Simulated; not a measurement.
CaP$_{2}$Pd$_{2}$: do energies and stresses tell the same story?

Theory: DFT PBE, scalar-relativistic, plane waves, PAW.

Settings: cutoff 420 eV, Γ-centred mesh 12×12×12 on the computed 5-atom cell, Gaussian smearing of 0.10 eV; no spin polarisation.

Relaxed cell: I4/mmm, a = 4.184 Å, b = 4.184 Å, c = 9.703 Å, α = 90.00°, β = 90.00°, γ = 90.00°, 5 atoms in the primitive cell. Whether it is the stable form of this composition wasn't checked.

Energies at zero smearing and pressures from the stress tensor, at volumes with shape and atoms relaxed:
```json
{"V (Å³/atom)": "14.945", "E − E(first) (meV/atom)": "0.00", "P (GPa)": "19.14"}
{"V (Å³/atom)": "15.455", "E − E(first) (meV/atom)": "-50.78", "P (GPa)": "13.05"}
{"V (Å³/atom)": "15.964", "E − E(first) (meV/atom)": "-83.94", "P (GPa)": "7.94"}
{"V (Å³/atom)": "16.473", "E − E(first) (meV/atom)": "-102.20", "P (GPa)": "3.63"}
{"V (Å³/atom)": "16.983", "E − E(first) (meV/atom)": "-107.85", "P (GPa)": "-0.01"}
{"V (Å³/atom)": "17.492", "E − E(first) (meV/atom)": "-102.84", "P (GPa)": "-3.06"}
{"V (Å³/atom)": "18.002", "E − E(first) (meV/atom)": "-88.89", "P (GPa)": "-5.62"}
{"V (Å³/atom)": "18.681", "E − E(first) (meV/atom)": "-58.89", "P (GPa)": "-8.40"}
```

Q: Check P = −dE/dV between neighbouring volumes, and get the bulk modulus from the pressures alone.

A: With 1 eV/Å³ = 160.2 GPa:
| middle V (Å³/atom) | −ΔE/ΔV (GPa) | mean P (GPa) |
| --- | --- | --- |
| 15.200 | 15.970 | 16.093 |
| 15.709 | 10.427 | 10.495 |
| 16.219 | 5.743 | 5.785 |
| 16.728 | 1.775 | 1.811 |
| 17.238 | -1.574 | -1.535 |
| 17.747 | -4.388 | -4.342 |
| 18.342 | -7.076 | -7.009 |

The two differ by 0.12 GPa at most. The mean of two end pressures misses the average over a step by about ΔV² P″/12, up to 0.09 GPa here; with that taken off 0.04 GPa remains. The stress is the derivative of the free energy, not of the energy at zero smearing, and with free energies 0.01 GPa remains. Around V = 16.983 Å³/atom, the two neighbours give B = −V ΔP/ΔV = 16.983 × 6.69 / 1.019 = 111.5 GPa, against B0 = 110.8 GPa from the Birch–Murnaghan fit of the energies.

Cost: 9 runs of about 13 core-minutes in all, on Intel Xeon Platinum 8488C (Sapphire Rapids) (shared hosts).